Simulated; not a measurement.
# CuPd (R-3m): further runs

Runs on CuPd. Level: PBEsol. Tasks: single point, equation of state.

Everything below comes from runs of the program. Logs are shortened: lines on timing, memory, paths and dates and some standing lists are left out, and cuts for length are marked.

### Step 1. The structure

Symmetry: R-3m, No. 166, trigonal system. The conventional cell has a = 2.709 Å, b = 2.709 Å, c = 12.657 Å, α = 90.00°, β = 90.00°, γ = 120.00°. Around Pd (site symmetry -3m) lie 6 Cu at 2.63 Å and 6 Pd at 2.71 Å. Around Cu (site symmetry -3m) lie 6 Pd at 2.63 Å and 6 Cu at 2.71 Å.

The cell comes from a database or a generator and needn't be the stable form of this composition.

### Step 2. Single point, PBEsol, 12.60 Å³/atom (volume scaled by 0.94)

Contents of input.yaml:

```yaml
crystal:
  lattice:
    - [1.3269244229, 0.7661001727, 4.132829516]
    - [-1.3269244229, 0.7661001727, 4.132829516]
    - [0.0, -1.5322003455, 4.132829516]
  atoms:
    - { symbol: Pd, position: [0.5, 0.5, 0.5] }
    - { symbol: Cu, position: [0.0, 0.0, 0.0] }
hamiltonian:
  xc: pbesol
  pseudopotentials: { kind: paw }
kpoints:
  mp_grid: { grid: [11, 11, 11] }
scf:
  occupations: { method: fermi_dirac, width: 0.05 }
output:
  forces: true
  stress: true
  eigenvalues: true
```

Potentials or basis: built-in PAW.

The run is started by

```sh
$ dft run input.yaml --threads 2 --pin off --max-ram 5632MiB --backend cpu --events-out ev --progress --plain --runs-dir out
```

What it wrote:

```text
Warning: RAYON_NUM_THREADS=2 ignored (pool sized by the plan → 2); use --threads N
basis.fft_grid_basis auto: the FFT boxes are laid along the combinations [[1, 0, -1], [0, 1, -1], [0, 0, 1]] of the cell's own vectors, 2.654, 2.654 and 4.408 Å long. The dense box has 18×18×30 points. Along the cell's own vectors, as sized, it would have 30×30×30, 2.78 times as many. Of the 12 symmetry operations that the crystal satisfies within crystal.symmetry.tolerance (time reversal apart; of a slab, those that keep its plane) the dense box along the cell's own vectors carries 12, and the one as laid loses 8 of those. basis.fft_grid_basis: typed keeps the cell's own vectors: state it where this run's energies or levels are differenced outside the engine with another run's, or held beside a run that keeps those vectors.
Engine: dft, x86_64-unknown-linux-gnu
Pseudopotentials: kind: paw
Pseudopotential: Pd, paw, valence charge 18, recommended cutoff 420 eV (normal), Pd.paw
Pseudopotential: Cu, paw, valence charge 19, recommended cutoff 420 eV (normal), Cu.paw
Functional definition: PBEsol
  exchange = pbesol_x
  correlation = pbesol_c
Crystal: 2 atoms, lattice volume = 25.208 Å³
Basis set: ecut = 420 eV, 511 PW (Γ), FFT grids on a1−a3, a2−a3, a3, exchange–correlation on 36×36×60 points (8 copies of the dense FFT grid, shifted against one another)
Bands: 23, of which v1, the nominal top of the filled ones, is band 19 counted from 1 (18 counted from 0)
Symmetry: 12 space group operations
Space group: R-3m (ITA 166), of the structure as read, at distance tolerance 2.9e-5 Å
k-points: 146 of 1331
Non-local potential: Pd, projectors of the file, l = 0: 2, l = 1: 2, l = 2: 2, l = 3: 1
Non-local potential: Cu, projectors of the file, l = 0: 3, l = 1: 2, l = 2: 3, l = 3: 1
PAW form: soft (Blöchl's): semilocal exchange-correlation on the pseudo side does not see the compensation charge
PAW frozen core: Pd, regenerated for the run's functional, and the local potential with it (the file was generated under x = pbe(κ = 0.804, μ = 0.2195149727645171), c = pbe(β = 0.06672455060314922))
PAW frozen core: Cu, regenerated for the run's functional, and the local potential with it (the file was generated under x = pbe(κ = 0.804, μ = 0.2195149727645171), c = pbe(β = 0.06672455060314922))
PAW one-centre angular grid: Pd, 590 points (default); XC on 64 Gauss nodes
PAW one-centre angular grid: Cu, 590 points (default); XC on 64 Gauss nodes
Initial density: superposition of atomic densities (neutral atoms: chi_scale 0, normalization atom), corrected by the library's trained network
Initial wavefunctions: pseudopotential atomic-orbital guess
Functional: x = pbesol(κ = 0.804, μ = 0.12345679012345678), c = pbesol(β = 0.046)
SCF iter   1: F=—  HF=-13495.586312 eV  |F-HF|=—  |Δ(HF+E_count)|=         —  Δρ=1.41e-2  dr2=4.50e-2  ethr=1.77e-3  ⟨swp⟩=5.8  Hψ=13646  notcnv=0
preconditioner: auto → none  [metal: Δε(μ)=0.044 eV  Ē_g=11.187 eV  σ=0.050 eV  W_gap=0.21  n_scr=8 (ndim 8)  ℏωp=33.9 eV  f_vac=0.000  D(μ)=0.61/eV (n_scr^D=2)  sad-step TF]
SCF iter   2: F=—  HF=-13495.579856 eV  |F-HF|=—  |Δ(HF+E_count)|=   6.46e-3  Δρ=7.68e-3  dr2=2.38e-2  ethr=1.22e-4  ⟨swp⟩=2.7  Hψ=6563  notcnv=0  defer=27
SCF iter   3: F=—  HF=-13495.576100 eV  |F-HF|=—  |Δ(HF+E_count)|=   3.76e-3  Δρ=1.46e-3  dr2=7.72e-4  ethr=6.43e-5  ⟨swp⟩=2.0  Hψ=3892  notcnv=0  defer=27
SCF iter   4: F=—  HF=-13495.575925 eV  |F-HF|=—  |Δ(HF+E_count)|=   1.74e-4  Δρ=5.61e-4  dr2=7.76e-5  ethr=2.09e-6  ⟨swp⟩=2.1  Hψ=4516  notcnv=0  defer=27
SCF iter   5: F=—  HF=-13495.575909 eV  |F-HF|=—  |Δ(HF+E_count)|=   1.65e-5  Δρ=1.08e-4  dr2=7.18e-7  ethr=2.10e-7  ⟨swp⟩=2.2  Hψ=4680  notcnv=0  defer=27
SCF iter   6: F=-13495.575909 eV  HF=-13495.575909 eV  |F-HF|=2.19e-8  |Δ(HF+E_count)|=   2.49e-7  Δρ=1.90e-5  dr2=2.79e-8  ethr=2.70e-10  ⟨swp⟩=5.7  Hψ=14677  notcnv=0
SCF 1 converged in 6 iterations: F = -13495.575909 eV  dr2 = 2.79e-8
SCF converged after 6 iterations
Free energy (F): -13495.575909 eV
Harris-Foulkes:  -13495.575909 eV  (|F-HF|=2.19e-8)
Internal energy: -13495.570384 eV  (E = F + TS)
E sigma→0 (E₀):  -13495.573146 eV
Entropy (-TS):   -0.005525 eV (-2.762 meV/atom)
Fermi energy:    19.477968 eV
--- Per-component energies (eV) ---
  E_band       = -445.886055
  E_kinetic    = 816.642394
  E_local      = -5711.262210  (includes V_loc(G=0)·N_el)
  E_nonlocal   = 612.631808
  E_hartree    = 2473.352045
  E_xc         = -257.880096
  E_vxc        = -328.130834  (∫ρ·V_xc dr)
  E_paw        = -5313.016905  (= ΣΔE_a)
  E_vpaw       = -782.485922  (= ΣTr[D̂ρ^β])
  E_aug_tail   = 0.000379  (compensation charges beyond the density's cutoff)
  E_ewald      = -6116.546525
  E_core_change = 0.508726  (= ΣΔE_core)
  E_smearing   = -0.005525  (= −TS)
  E_closure    = 0.000000  (closes the sum)
  Σ components = -13495.575909   (vs F -13495.575909, Δ=0.00e0)
--- Forces (eV/Å), atoms counted from 1 ---
  atom   1  Pd     0.00000000    -0.00000000     0.00000000
  atom   2  Cu     0.00000000     0.00000000     0.00000000
  max |Σ_I F_I| component: 2.10e-29 eV/Å
--- Stress (GPa, compression-positive) ---
        7.464939       0.000000      -0.000000
        0.000000       7.464939      -0.000000
       -0.000000      -0.000000       9.133252
  P = ⅓ Tr σ = 8.0210 GPa (80.210 kbar)
--- Band table (eV; the first three rows and the last of 146) ---
  k-point 0: bands = ["-92.2665", "-64.8220", "-49.8306", "-49.7547", "-49.7547", "-30.5251", "-30.3539", "-30.3539", "10.9255", "13.9196", "16.1883", "16.1883", "16.7394", "16.7394", "16.9663", "17.8724", "17.8724", "19.0651", "19.0651", "19.9552", "26.4242", "36.6786", "39.3905"]
  k-point 1: bands = ["-92.2661", "-64.8172", "-49.8301", "-49.7589", "-49.7558", "-30.5202", "-30.3917", "-30.3630", "11.2004", "14.1214", "16.0603", "16.3529", "16.6148", "16.8065", "17.0192", "17.7821", "17.9085", "18.1301", "18.9947", "21.1442", "26.5209", "36.5945", "37.8936"]
  k-point 2: bands = ["-92.2649", "-64.8045", "-49.8286", "-49.7703", "-49.7587", "-30.5069", "-30.4925", "-30.3873", "11.9778", "14.6084", "15.8018", "16.2143", "16.7346", "17.0362", "17.1222", "17.2326", "17.6863", "18.0520", "18.8045", "22.7191", "26.9266", "33.6524", "37.3419"]
  k-point 145: bands = ["-92.2661", "-64.8174", "-49.8294", "-49.7589", "-49.7558", "-30.5236", "-30.3917", "-30.3631", "13.1805", "13.4296", "16.0256", "16.1956", "16.6960", "16.8065", "17.1100", "17.1954", "17.5857", "17.7565", "18.4135", "18.6573", "33.6265", "36.0559", "37.0296"]
```

Wall time 2.1 s (2 threads of AMD EPYC 7R13 (Zen 3), shared host); peak memory 0.42 GiB.

What came out:

- Free energy: -13495.5759 eV
- Pressure: 8.0 GPa
- Band gap on the k mesh: none (metal or under the smearing width)

Caveat: the PAW data sets come from PBE, with cores solved anew for the run's functional, which leaves a small shift of forces and pressure.

### Step 3. Single point, PBEsol, 12.87 Å³/atom (volume scaled by 0.96)

Changes to input.yaml since step 2:

```diff
@@ -2,5 +2,5 @@
   lattice:
-    - [1.3269244229, 0.7661001727, 4.132829516]
-    - [-1.3269244229, 0.7661001727, 4.132829516]
-    - [0.0, -1.5322003455, 4.132829516]
+    - [1.336269269, 0.7714954221, 4.1619349081]
+    - [-1.336269269, 0.7714954221, 4.1619349081]
+    - [0.0, -1.5429908443, 4.1619349081]
   atoms:
```

Potentials or basis: built-in PAW.

The run is started by

```sh
$ dft run input.yaml --threads 2 --pin off --max-ram 5632MiB --backend cpu --events-out ev --progress --plain --runs-dir out
```

Wall time 1.8 s (2 threads of AMD EPYC 7R13 (Zen 3), shared host); peak memory 0.41 GiB.

It converged, with:

| Property | Result |
| --- | --- |
| Free energy | -13495.5950 eV |
| Pressure | 3.5 GPa |
| Band gap on the k mesh | none (metal or under the smearing width) |

Caveat: the PAW data sets come from PBE, with cores solved anew for the run's functional, which leaves a small shift of forces and pressure.

### Step 4. Single point, PBEsol, 13.14 Å³/atom (volume scaled by 0.98)

Changes to input.yaml since step 3:

```diff
@@ -2,5 +2,5 @@
   lattice:
-    - [1.336269269, 0.7714954221, 4.1619349081]
-    - [-1.336269269, 0.7714954221, 4.1619349081]
-    - [0.0, -1.5429908443, 4.1619349081]
+    - [1.3454852103, 0.7768162483, 4.1906388145]
+    - [-1.3454852103, 0.7768162483, 4.1906388145]
+    - [0.0, -1.5536324968, 4.1906388145]
   atoms:
```

The run is started by

```sh
$ dft run input.yaml --threads 2 --pin off --max-ram 5632MiB --backend cpu --events-out ev --progress --plain --runs-dir out
```

Wall time 2.2 s (2 threads of AMD EPYC 7R13 (Zen 3), shared host); peak memory 0.4 GiB.

It converged, with:

```yaml
Free_energy: -13495.5999 eV
Pressure: -0.5 GPa
Band_gap_on_the_k_mesh: none (metal or under the smearing width)
```

Caveat: the PAW data sets come from PBE, with cores solved anew for the run's functional, which leaves a small shift of forces and pressure.

### Step 5. Single point, PBEsol, 13.41 Å³/atom

Changes to input.yaml since step 4:

```diff
@@ -2,5 +2,5 @@
   lattice:
-    - [1.3454852103, 0.7768162483, 4.1906388145]
-    - [-1.3454852103, 0.7768162483, 4.1906388145]
-    - [0.0, -1.5536324968, 4.1906388145]
+    - [1.3545766024, 0.782065166, 4.2189548006]
+    - [-1.3545766024, 0.782065166, 4.2189548006]
+    - [0.0, -1.5641303321, 4.2189548006]
   atoms:
```

The run is started by

```sh
$ dft run input.yaml --threads 2 --pin off --max-ram 5632MiB --backend cpu --events-out ev --progress --plain --runs-dir out
```

Run time: 1.8 s. Hardware: 2 threads of AMD EPYC 7R13 (Zen 3), shared host; peak memory 0.43 GiB.

The run converged. Its results:

```yaml
Free_energy: -13495.5922 eV
Pressure: -4.0 GPa
Band_gap_on_the_k_mesh: none (metal or under the smearing width)
```

Caveat: the PAW data sets come from PBE, with cores solved anew for the run's functional, which leaves a small shift of forces and pressure.

### Step 6. Single point, PBEsol, 13.68 Å³/atom (volume scaled by 1.02)

Changes to input.yaml since step 5:

```diff
@@ -2,5 +2,5 @@
   lattice:
-    - [1.3545766024, 0.782065166, 4.2189548006]
-    - [-1.3545766024, 0.782065166, 4.2189548006]
-    - [0.0, -1.5641303321, 4.2189548006]
+    - [1.3635475698, 0.7872445565, 4.2468957129]
+    - [-1.3635475698, 0.7872445565, 4.2468957129]
+    - [0.0, -1.574489113, 4.2468957129]
   atoms:
```

Potentials or basis: built-in PAW.

The run is started by

```sh
$ dft run input.yaml --threads 2 --pin off --max-ram 5632MiB --backend cpu --events-out ev --progress --plain --runs-dir out
```

Run time: 2 s. Hardware: 2 threads of AMD EPYC 7R13 (Zen 3), shared host; peak memory 0.43 GiB.

It converged, with:

```yaml
Free_energy: -13495.5735 eV
Pressure: -7.1 GPa
Band_gap_on_the_k_mesh: none (metal or under the smearing width)
```

Caveat: the PAW data sets come from PBE, with cores solved anew for the run's functional, which leaves a small shift of forces and pressure.

### Step 7. Single point, PBEsol, 13.94 Å³/atom (volume scaled by 1.04)

Changes to input.yaml since step 6:

```diff
@@ -2,5 +2,5 @@
   lattice:
-    - [1.3635475698, 0.7872445565, 4.2468957129]
-    - [-1.3635475698, 0.7872445565, 4.2468957129]
-    - [0.0, -1.574489113, 4.2468957129]
+    - [1.3724020229, 0.7923566773, 4.2744737305]
+    - [-1.3724020229, 0.7923566773, 4.2744737305]
+    - [0.0, -1.5847133548, 4.2744737305]
   atoms:
@@ -19 +19,5 @@
   eigenvalues: true
+  write_density: true
+  write_potential: true
+  elf: true
+  volumetric_format: npy
```

The run is started by

```sh
$ dft run input.yaml --threads 2 --pin off --max-ram 5632MiB --backend cpu --events-out ev --progress --plain --runs-dir out
```

Run time: 3 s. Hardware: 2 threads of AMD EPYC 7R13 (Zen 3), shared host; peak memory 0.42 GiB.

Results (log left out):

```
Free energy            : -13495.5451 eV
Pressure               : -9.8 GPa
Band gap on the k mesh : none (metal or under the smearing width)
```

Caveat: the PAW data sets come from PBE, with cores solved anew for the run's functional, which leaves a small shift of forces and pressure.

### Step 8. Single point, PBEsol, 14.21 Å³/atom (volume scaled by 1.06)

Contents of input.yaml:

```yaml
crystal:
  lattice:
    - [1.3811436728, 0.7974036712, 4.3017004119]
    - [-1.3811436728, 0.7974036712, 4.3017004119]
    - [0.0, -1.5948073425, 4.3017004119]
  atoms:
    - { symbol: Pd, position: [0.5, 0.5, 0.5] }
    - { symbol: Cu, position: [0.0, 0.0, 0.0] }
hamiltonian:
  xc: pbesol
  pseudopotentials: { kind: paw }
kpoints:
  mp_grid: { grid: [11, 11, 11] }
scf:
  occupations: { method: fermi_dirac, width: 0.05 }
output:
  forces: true
  stress: true
  eigenvalues: true
```

The run is started by

```sh
$ dft run input.yaml --threads 2 --pin off --max-ram 5632MiB --backend cpu --events-out ev --progress --plain --runs-dir out
```

Wall time 2.4 s (2 threads of AMD EPYC 7R13 (Zen 3), shared host); peak memory 0.42 GiB.

Results (log left out):

```
Free energy            : -13495.5081 eV
Pressure               : -12.2 GPa
Band gap on the k mesh : none (metal or under the smearing width)
```

Caveat: the PAW data sets come from PBE, with cores solved anew for the run's functional, which leaves a small shift of forces and pressure.

### Step 9. Equation of state, PBEsol

Potentials or basis: built-in PAW.

No new run: the results of the series are fitted here.

What came out:

* Equilibrium volume: 13.10 Å³/atom
* Bulk modulus at fixed shape and positions: 186 GPa
* Pressure derivative of the bulk modulus: 5.3

Energy against volume, from the lowest point:
```tsv
volume (Å³/atom)	energy (meV/atom)
12.604	11.99
12.872	2.43
13.140	0.00
13.408	3.84
13.676	13.20
13.945	27.41
14.213	45.88
```

Caveat: the cell was scaled at fixed shape and fractional positions, which overstates the stiffness of a crystal with free parameters, most of all of layers and chains.
